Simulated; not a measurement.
Varying the input for RbFeF$_{3}$

The reference input for the program (plane-wave DFT with PAW):

```yaml
crystal:
  lattice:
    - [4.220695, 0.0, 0.0]
    - [0.0, 4.220695, 0.0]
    - [0.0, 0.0, 4.220695]
  atoms:
    - { symbol: Rb, position: [0.0, 0.0, 0.0] }
    - { symbol: Fe, position: [0.5, 0.5, 0.5], spin: 4.0 }
    - { symbol: F, position: [0.0, 0.5, 0.5] }
    - { symbol: F, position: [0.5, 0.0, 0.5] }
    - { symbol: F, position: [0.5, 0.5, 0.0] }
basis:
  ecutwfc: 420
kpoints:
  mp_grid: { grid: [4, 4, 4] }
hamiltonian:
  xc: pbe
scf:
  occupations: { method: gaussian, width: 0.1 }
  lower_state_search: "off"
output:
  forces: true
  stress: true
  eigenvalues: true
  populations: true
magnetization:
  spin_polarized: true
```

Command:

```bash
dft run input.yaml --threads 1 --pin off --max-ram 1331MiB --backend cpu --events-out ev --progress --plain --runs-dir out
```

The run converges in 14 SCF iterations on 10 irreducible k-points: pressure -0.21 GPa, no gap, cell moment 4.00 μB.

These settings were drawn at random to show what each does; none of the numbers is a converged property of the crystal. Each trial's input is given as a difference from the reference's; energies are extrapolated to zero smearing where there is one, and pressure is positive in compression.

Trial 1:

```diff
 crystal:
   atoms:
-    - { symbol: Fe, position: [0.5, 0.5, 0.5], spin: 4.0 }
+    - { symbol: Fe, position: [0.5, 0.5, 0.5], spin: 3.79 }
 scf:
-  occupations: { method: gaussian, width: 0.1 }
+  occupations: { method: cold, width: 0.019 }
```

The run converges in 14 SCF iterations on 10 irreducible k-points: energy 0.27 meV per atom below the reference, pressure -0.27 GPa, no gap, cell moment 4.00 μB. It warns that the state wasn't tested for a lower one.

Trial 2 (origin moved):

```diff
 crystal:
   atoms:
-    - { symbol: Rb, position: [0.0, 0.0, 0.0] }
-    - { symbol: Fe, position: [0.5, 0.5, 0.5], spin: 4.0 }
-    - { symbol: F, position: [0.0, 0.5, 0.5] }
-    - { symbol: F, position: [0.5, 0.0, 0.5] }
-    - { symbol: F, position: [0.5, 0.5, 0.0] }
+    - { symbol: Rb, position: [0.707, 0.316, 0.307] }
+    - { symbol: Fe, position: [1.207, 0.816, 0.807], spin: 3.79 }
+    - { symbol: F, position: [0.707, 0.816, 0.807] }
+    - { symbol: F, position: [1.207, 0.316, 0.807] }
+    - { symbol: F, position: [1.207, 0.816, 0.307] }
 kpoints:
-  mp_grid: { grid: [4, 4, 4] }
+  mp_grid: { grid: [3, 1, 2] }
 scf:
+  n_extra_bands: 20
```

The run converges in 15 SCF iterations on 4 irreducible k-points: energy 45.0 meV per atom above the reference, pressure -0.38 GPa, no gap, cell moment 4.00 μB. It warns that the mesh lowers the symmetry.

Cost: 3 timed runs behind this (PBE single point; inputs of 5 atoms) took 7.2 to 12 s of wall time each, on one thread (processor not recorded). The program was a development build.
